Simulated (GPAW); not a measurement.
Here is a GPAW 26.7.0 calculation.

Contents of run.py:

```python
from ase import Atoms
from ase.eos import EquationOfState
from ase.io import Trajectory
from ase.units import GPa
from gpaw import GPAW, PW

atoms = Atoms(['Pt', 'Pd'],
              cell=[[1.3834012978, 0.7987071117, 4.5603668681],
                    [-1.3834012978, 0.7987071117, 4.5603668681],
                    [0.0, -1.5974142234, 4.5603668681]],
              scaled_positions=[[0.5, 0.5, 0.5],
                                [0.0, 0.0, 0.0]],
              pbc=True)

traj = Trajectory('eos.traj', 'w')
volumes, energies = [], []
for x in [0.94, 0.96, 0.98, 1.0, 1.02, 1.04, 1.06]:
    a = atoms.copy()
    a.set_cell(atoms.cell * x**(1 / 3), scale_atoms=True)
    calc = GPAW(mode=PW(600),
                xc='LDA',
                kpts={'size': (7, 7, 7), 'gamma': True},
                occupations={'name': 'fermi-dirac', 'width': 0.05},
                nbands=29,
                convergence={'density': 1e-05, 'energy': 1e-05},
                maxiter=150,
                txt=f'eos-{x:.2f}.txt')
    a.calc = calc
    energies.append(a.get_potential_energy(force_consistent=True))
    volumes.append(a.get_volume())
    p = -a.get_stress()[:3].mean() / GPa
    calc.write(f'eos-{x:.2f}.gpw')
    traj.write(a)
    print(f'{x:.2f} {volumes[-1]:10.4f} A^3 {energies[-1]:14.6f} eV {p:9.3f} GPa', flush=True)

v0, e0, B = EquationOfState(volumes, energies, eos='birchmurnaghan').fit()
print(f'V0 = {v0:.4f} A^3, E0 = {e0:.6f} eV, B0 = {B / GPa:.2f} GPa')
```

Potentials or basis: the program's PAW data sets (release 1.2.1) made for this functional, pw.

The run is started by

```console
$ OMP_NUM_THREADS=1 python run.py
```

**Question.** Predict the equilibrium volume.

**Answer.** 14.40 Å³/atom.

**Question.** Estimate the pressure derivative of the bulk modulus.

**Answer.** 5.4.

**Question.** Estimate the bulk modulus at fixed shape and positions.

**Answer.** 266 GPa.

Energy against volume, from the lowest point:
```csv
volume (Å³/atom),energy (meV/atom)
14.210,1.51
14.512,0.00
14.814,8.50
15.117,25.79
15.419,50.77
15.721,82.44
16.024,119.95
```

Caveat: the k mesh is coarse (spacing up to 0.38 Å⁻¹), so the values aren't converged; the cell was scaled at fixed shape and fractional positions, which overstates the stiffness of a crystal with free parameters, most of all of layers and chains; the program warned that so skewed a cell can give wrong results. Spin-orbit coupling is left out, which matters for the levels of Pt.

Time and hardware: a run of the LDA equation of state behind this (2 atoms in its input) took 6.1 min of wall time on one thread of Intel Xeon Platinum 8375C (Ice Lake). The host was shared with other jobs, which can slow a run.
